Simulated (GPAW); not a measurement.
Runs of GPAW 26.7.0 on PbSe (Clausthalite). Symmetry: Fm-3m, No. 225, cubic system. Conventional cell: a = 6.121 Å, b = 6.121 Å, c = 6.121 Å, α = 90.00°, β = 90.00°, γ = 90.00°. Pb (site symmetry m-3m) is surrounded by 6 Se at 3.06 Å. Se (site symmetry m-3m) has 6 Pb at 3.06 Å as nearest neighbours. 

```tsv
task	level	potentials or basis	cell	k mesh	cutoff (eV)	maxiter	band path	band points	optimizer	fmax	other keys	gap on the mesh (eV)	pressure (GPa)	V0 of scaled cells (Å³/atom)	B0 (GPa)
equation of state	PBEsol+D3(BJ)	PAW data sets generated in the run's folder for this functional, pw	as given	6 × 6 × 6	600	150	-	-	-	-	-	-	-	27.08	55
band structure	PBE	PAW data sets generated in the run's folder for this functional, pw	as given	6 × 6 × 6	600	150	GXWKGLUWLK,UX	60	-	-	-	0.24	2.2	-	-
equation of state	LDA	the program's PAW data sets (release 1.2.1) made for this functional, pw	as given	6 × 6 × 6	600	150	-	-	-	-	-	-	-	27.34	55
single point	TB-mBJ	GPAW PAW data sets for LDA (gpaw-data 1.2.1), pw	as given	6 × 6 × 6	600	150	-	-	-	-	-	0.77	-	-	-
relaxation of cell and atoms	PBEsol	PAW data sets generated in the run's folder for this functional, pw	relaxed to 20 GPa	8 × 8 × 8	600	150	-	-	BFGS	0.02 eV/Å	-	(a)	20.0	-	-
single point	PBE	GPAW PAW data sets (gpaw-data 1.2.1), pw	as given	6 × 6 × 6	900	50	-	-	-	-	several, not listed	0.24	2.2	-	-
```

Alike in all rows: no spin polarisation; smearing fermi-dirac 0.05 eV.

Question: Estimate the missing entries.

Answer: (a) 0.83.

Caveats: spin-orbit coupling is left out, which as a rule narrows the gap of such compounds by several tenths of an eV (some runs); a model potential gives levels but no total energy (some runs); the PAW data sets were made with another functional, which shifts forces and pressure a little (some runs); the real-space grid changes only in steps as the cell moves (some runs); the volume moved by over 15 % at a fixed basis, so the end points are rough (some runs).

A k mesh can miss the band edges, and the runs leave out spin-orbit coupling on Pb, Se.

Wall-clock times with 2 atoms in the input: PBE single point, 12 s; PBE band structure, 25 s; TB-mBJ single point, 38 s; PBEsol+D3(BJ) equation of state, 44 s; LDA equation of state, 57 s; PBEsol cell relaxation, 96 s. They ran on one thread of various AMD EPYC, Arm Neoverse and Intel Xeon processors. This isn't a like-for-like benchmark. The hosts were shared with other jobs.
